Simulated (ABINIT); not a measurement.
# SrFeO3 (Pm-3m) in ABINIT: reference runs

Reference runs on SrFeO3: the cell as given and a disturbed copy.

Everything below comes from runs of ABINIT 10.8.3 (patched build). Logs are shortened: lines on timing, memory, paths and dates and some standing lists are left out, and cuts for length are marked. The log counts tension as positive stress, the text compression.

## Step 1: The crystal as given

The structure is cubic, space group Pm-3m (No. 221). Conventional cell: a = 3.829 Å, b = 3.829 Å, c = 3.829 Å, α = 90.00°, β = 90.00°, γ = 90.00°. Around Sr (site symmetry m-3m) lie 12 O at 2.71 Å. Fe (site symmetry m-3m) has 6 O at 1.91 Å as nearest neighbours. O (site symmetry 4/mmm) has 2 Fe at 1.91 Å as nearest neighbours.

The cell is a database's computed one.

## Step 2: Single point, PBEsol, collinear spin, ferromagnetic start (atoms moved at random, drawn with an rms of 0.05 Å)

Input file run.abi:

```
# Pseudopotentials
pp_dirpath "./"
pseudos "Sr.GGA_PBE-JTH.xml, Fe.GGA_PBE-JTH.xml, O.GGA_PBE-JTH.xml"

# Structure
acell 7.2354094515 7.2354094515 7.2354094515
rprim
     1.0000000000     0.0000000000     0.0000000000
     0.0000000000     1.0000000000     0.0000000000
     0.0000000000     0.0000000000     1.0000000000
ntypat 3
znucl 38 26 8
natom 5
typat 1 2 3 3 3
xred
     0.0162240000    -0.0064260000    -0.0068800000
     0.5033720000     0.4948620000     0.5002650000
     0.5099460000     0.5052110000    -0.0151270000
     0.5166690000     0.0001680000     0.4908630000
     0.0206580000     0.5058890000     0.5052630000
chkprim 0
chksymtnons 0
tolsym 1.0e-6

# Plane-wave basis
ecut 26.0
pawecutdg 48.0
pawxcdev 0

# k points
kptopt 1
ngkpt 7 7 7
nshiftk 1
shiftk 0.0 0.0 0.0

# Exchange and correlation
ixc -116133

# Bands and occupations
nband 28
occopt 3
tsmear 0.05 eV

# Spin
nsppol 2
spinat
     0.0000000000     0.0000000000     0.0000000000
     0.0000000000     0.0000000000     3.0000000000
     0.0000000000     0.0000000000     0.0000000000
     0.0000000000     0.0000000000     0.0000000000
     0.0000000000     0.0000000000     0.0000000000

# SCF cycle
nstep 100
tolvrs 1.0e-9

# Output
iomode 3
prtwf 0
prtden 0
prteig 0
prtebands 0
enunit 2
```

Potentials or basis: JTH PAW PBE v2.0.

Started as:

```
> mpirun --bind-to none -np 4 abinit run.abi > log 2>&1
```

run.abo:

```text
.Version 10.8.3 of ABINIT
 Symmetries : space group P1 (#  1); Bravais aP (primitive triclinic)
================================================================================
 Values of the parameters that define the memory need of the present run
     intxc =       0    ionmov =       0      iscf =      17    lmnmax =      18
     lnmax =       6     mgfft =      36  mpssoang =       3    mqgrid =    3001
     natom =       5  nloc_mem =       2    nspden =       2   nspinor =       1
    nsppol =       2      nsym =       1    n1xccc =       1    ntypat =       3
    occopt =       3   xclevel =       2
       mpw =        2418          nfft =       46656          nkpt =         172
Pmy_natom=         2
 PAW method is used; the additional fine FFT grid is defined by:
   mgfftf=        48    nfftf =    110592
================================================================================
================================================================================

--------------------------------------------------------------------------------
------------- Echo of variables that govern the present computation ------------
--------------------------------------------------------------------------------
 -outvars: echo values of preprocessed input variables --------
            acell      7.2354094515E+00  7.2354094515E+00  7.2354094515E+00 Bohr
              amu      8.76200000E+01  5.58470000E+01  1.59994000E+01
          chkprim           0
      chksymtnons           0
             ecut      2.60000000E+01 Hartree
           enunit           2
                       outvar_i_n : Printing only first  50 k-points.
              ixc     -116133
                       outvar_i_n : Printing only first  50 k-points.
         kptrlatt        7    0    0      0    7    0      0    0    7
          kptrlen      5.06478662E+01
            natom           5
            nband          28
            ngfft          36      36      36
          ngfftdg          48      48      48
             nkpt         172
           nspden           2
           nsppol           2
            nstep         100
             nsym           1
           ntypat           3
                       prtocc : prtvol=0, do not print more k-points.
                       1.000000  1.000000  1.000000  1.000000  1.000000  1.000000
                       1.000000  1.000000  1.000000  1.000000  1.000000  1.000000
                       1.000000  1.000000  1.000000  1.000000  1.000000  1.000000
                       1.000000  1.000000  1.000000  1.000000  0.000000  0.000000
                       0.000000  0.000000  0.000000  0.000000
                       1.000000  1.000000  1.000000  1.000000  1.000000  1.000000
                       1.000000  1.000000  1.000000  1.000000  1.000000  1.000000
                       1.000000  1.000000  1.000000  1.000000  1.000000  1.000000
                       1.000000  1.000000  1.000000  1.000000  0.000000  0.000000
                       0.000000  0.000000  0.000000  0.000000
                       1.000000  1.000000  1.000000  1.000000  1.000000  1.000000
                       1.000000  1.000000  1.000000  1.000000  1.000000  1.000000
                       1.000000  1.000000  1.000000  1.000000  1.000000  1.000000
[... 502 lines left out ...]
 -83.42015  -49.54408  -49.53987  -49.52885  -26.50650  -12.47703  -10.95314  -10.92837
  -8.55796   -8.55539   -8.55359    1.60617    1.62414    1.63949    2.74356    2.75078
   2.77583    4.06517    4.08660    4.30132    4.37116    4.43664    5.12305    5.17532
   5.22011   11.27482   11.27824   12.26506
 prteigrs : prtvol=0 or 1, do not print more k-points.

 Eigenvalues (   eV  ) for nkpt= 172  k points, SPIN DOWN:
 kpt#   1, nband= 28, wtk=  0.00292, kpt=  0.0000  0.0000  0.0000 (reduced coord)
 -80.18175  -46.39545  -46.39127  -46.37699  -26.49613  -12.20487  -10.63115  -10.61312
  -8.54258   -8.54006   -8.53747    1.83291    1.84259    1.85092    4.52890    4.56252
   4.65021    5.03825    5.18357    5.21109    5.75021    5.82160    5.94445    6.90050
   6.92451   11.36573   11.37001   12.44248
 prteigrs : prtvol=0 or 1, do not print more k-points.

--- !EnergyTerms
iteration_state     : {dtset: 1, }
comment             : Components of total free energy in Hartree
kinetic             :  4.41268751006708E+01
hartree             :  5.29593662267481E+01
xc                  : -1.89803039361681E+01
Ewald energy        : -1.35592495840769E+02
psp_core            :  7.91934852268996E+00
local_psp           : -1.50242850344406E+02
PAW spherical_terms : -4.01029373587215E+00
internal            : -2.03820354007107E+02
'-kT*entropy'       : -6.25568209963334E-04
total_energy        : -2.03820979575317E+02
total_energy_eV     : -5.54625140025815E+03
...

--- !EnergyTermsDC
iteration_state     : {dtset: 1, }
comment             : '"Double-counting" decomposition of free energy'
band_energy         : -2.04397630939059E+01
Ewald energy        : -1.35592495840769E+02
psp_core            :  7.91934852268996E+00
xc_dc               : -4.92136583707099E+01
PAW spherical_terms : -6.49378618181721E+00
internal            : -2.03820354964513E+02
'-kT*entropy'       : -6.25568209963334E-04
total_energy_dc     : -2.03820980532723E+02
total_energy_dc_eV  : -5.54625142631049E+03
...

--- !EnergyTermsWithPAWCore
iteration_state     : {dtset: 1, }
comment             : 'Components of total free energy, including PAW core contributions'
Total energy        : -4.67446769119262E+03
Total energy DC     : -4.67446769215003E+03
Total energy (eV)   : -1.27198745839402E+05
Total energy DC (eV): -1.27198745865454E+05
...

 Cartesian components of stress tensor (hartree/bohr^3)
  sigma(1 1)=  1.81731073E-04  sigma(3 2)= -8.15930250E-07
  sigma(2 2)=  2.10336476E-04  sigma(3 1)= -3.51530518E-06
  sigma(3 3)=  1.88196142E-04  sigma(2 1)= -4.03838930E-07

-Cartesian components of stress tensor (GPa)         [Pressure= -5.6906E+00 GPa]
- sigma(1 1)=  5.34671276E+00  sigma(3 2)= -2.40054968E-02
- sigma(2 2)=  6.18831278E+00  sigma(3 1)= -1.03423849E-01
- sigma(3 3)=  5.53692166E+00  sigma(2 1)= -1.18813515E-02

== END DATASET(S) ==============================================================
================================================================================

 -outvars: echo values of variables after computation  --------
            acell      7.2354094515E+00  7.2354094515E+00  7.2354094515E+00 Bohr
           etotal     -2.0382098053E+02
            fcart     -2.0690384574E-03  1.4425259403E-03  1.0521608216E-03
                       7.9813870255E-03  2.6936292342E-03 -5.0900235225E-03
                       2.4046689386E-03 -2.7096271921E-03  1.1588395321E-02
                       3.1294476414E-04  1.5646122443E-03 -1.5159524817E-03
                      -8.6299622709E-03 -2.9911402267E-03 -6.0345801385E-03
           strten      1.8173107285E-04  2.1033647608E-04  1.8819614219E-04
                      -8.1593025047E-07 -3.5153051772E-06 -4.0383892972E-07
           xangst      6.2118674940E-02 -2.4603957419E-02 -2.6342238880E-02
                       1.9273176554E+00  1.8947344501E+00  1.9154215310E+00
                       1.9524882773E+00  1.9343588440E+00 -5.7918466212E-02
                       1.9782293924E+00  6.4324071684E-04  1.8794230237E+00
                       7.9095635288E-02  1.9369547798E+00  1.9345579423E+00
             xred      1.6224000000E-02 -6.4260000000E-03 -6.8800000000E-03
                       5.0337200000E-01  4.9486200000E-01  5.0026500000E-01
                       5.0994600000E-01  5.0521100000E-01 -1.5127000000E-02
                       5.1666900000E-01  1.6800000000E-04  4.9086300000E-01
                       2.0658000000E-02  5.0588900000E-01  5.0526300000E-01
 Calculation completed.
```

Run time: 8.6 min. Hardware: 4 MPI ranks of Arm Neoverse V1, shared host; peak memory 1.1 GiB.

What came out:

```
Free energy            : -5546.2514 eV
Pressure               : -5.7 GPa
Largest force          : 0.624 eV/Å
Band gap on the k mesh : none (metal or under the smearing width)
Net moment             : 3.32 μB per cell
Site moments           : Sr +0.01; Fe +2.73; O +0.14, +0.13 μB
```

Forces in eV/Å, atoms in the order of the input:
```
Sr  -0.106  0.074  0.054
Fe   0.410  0.139 -0.262
O    0.124 -0.139  0.596
O    0.016  0.080 -0.078
O   -0.444 -0.154 -0.310
```

Stress tensor (GPa, compression positive):
```
-5.35  0.01  0.10
 0.01 -6.19  0.02
 0.10  0.02 -5.54
```

Caveat: the PAW data sets were made with another functional, which shifts forces and pressure a little; a cell with one magnetic atom can't hold antiferromagnetic order, which such compounds often take; semilocal functionals often make such compounds metallic where correlation or magnetic order opens a gap, which also shifts bond lengths; the atomic spheres overlap.

## Step 3: Single point, PBEsol, collinear spin, ferromagnetic start

Changes to run.abi since step 2:

```diff
@@ -5,3 +5,3 @@
 # Structure
-acell 7.2354094515 7.2354094515 7.2354094515
+acell 3.8288137933 3.8288137933 3.8288137933 Angstrom
 rprim
@@ -15,10 +15,7 @@
 xred
-     0.0162240000    -0.0064260000    -0.0068800000
-     0.5033720000     0.4948620000     0.5002650000
-     0.5099460000     0.5052110000    -0.0151270000
-     0.5166690000     0.0001680000     0.4908630000
-     0.0206580000     0.5058890000     0.5052630000
-chkprim 0
-chksymtnons 0
-tolsym 1.0e-6
+     0.0000000000     0.0000000000     0.0000000000
+     0.5000000000     0.5000000000     0.5000000000
+     0.5000000000     0.5000000000     0.0000000000
+     0.5000000000     0.0000000000     0.5000000000
+     0.0000000000     0.5000000000     0.5000000000
```

Potentials or basis: JTH PAW PBE v2.0.

Started as:

```
> abinit run.abi > log 2>&1
```

Run time: 4.6 min. Hardware: 1 thread of Arm Neoverse V1, shared host; peak memory 0.21 GiB.

The run converged. Its results:

| Item | Value |
| --- | --- |
| Free energy | -5546.2912 eV |
| Pressure | -6.5 GPa |
| Band gap on the k mesh | none (metal or under the smearing width) |
| Net moment | 3.35 μB per cell |
| Site moments | Sr +0.01; Fe +2.76; O +0.14 μB |
| Valence electrons inside the program's atomic spheres | Sr 7.31; Fe 14.30; O 4.50 |

Levels at points of the mesh, in eV from the Fermi level:
Spin up:
```
           k point  band 21  band 22  band 23  band 24  band 25  band 26  band 27  band 28
(0.00, 0.00, 0.00)    -2.03    -2.03    -1.25    -1.25    -1.25     4.95     4.95     5.97
```
Spin down:
| k point | band 18 | band 19 | band 20 | band 21 | band 22 | band 23 |
| --- | --- | --- | --- | --- | --- | --- |
| (0.00, 0.00, 0.00) | -0.99 | -0.99 | -0.99 | -0.69 | -0.69 | -0.69 |

Caveat: the PAW data sets were made with another functional, which shifts forces and pressure a little; a cell with one magnetic atom can't hold antiferromagnetic order, which such compounds often take; semilocal functionals often make such compounds metallic where correlation or magnetic order opens a gap, which also shifts bond lengths.
